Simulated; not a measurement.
## PtAu: equation of state with LDA

PtAu:

```
Au Pt
1.0
     1.40965    0.81386    4.75341
    -1.40965    0.81386    4.75341
     0.00000   -1.62772    4.75341
Au Pt
1 1
Direct
  0.00000 0.00000 0.00000
  0.50000 0.50000 0.50000
```

The cell comes from a database or a generator and needn't be the stable form of this composition.

```yaml
Program: an electronic-structure code
Task: equation of state
Functional: LDA
Potentials_or_basis: all-electron LAPW, scalar-relativistic
Basis_error_allowed: 0.001 eV/atom
k_mesh: 11 × 11 × 11
Occupations: fermi-dirac, width 0.05 eV
Spin: no spin polarisation
```

The equilibrium volume is 15.60 Å³/atom. The bulk modulus at fixed shape and positions is 248 GPa and the pressure derivative of the bulk modulus is 5.6.

Energy against volume, from the lowest point:
```tsv
volume (Å³/atom)	energy (meV/atom)
15.379	2.07
15.706	0.00
16.033	8.12
16.360	25.14
16.687	49.89
17.015	81.36
17.342	118.65
```

All runs of the series together: 21 min on 1 thread of Intel(R) Xeon(R) Processor @ 2.50GHz (Skylake/Cascade Lake) (shared host).

Caveat: the cell was scaled at fixed shape and fractional positions, which overstates the stiffness of a crystal with free parameters, most of all of layers and chains. Spin-orbit coupling is left out, which matters for the levels of Au, Pt.
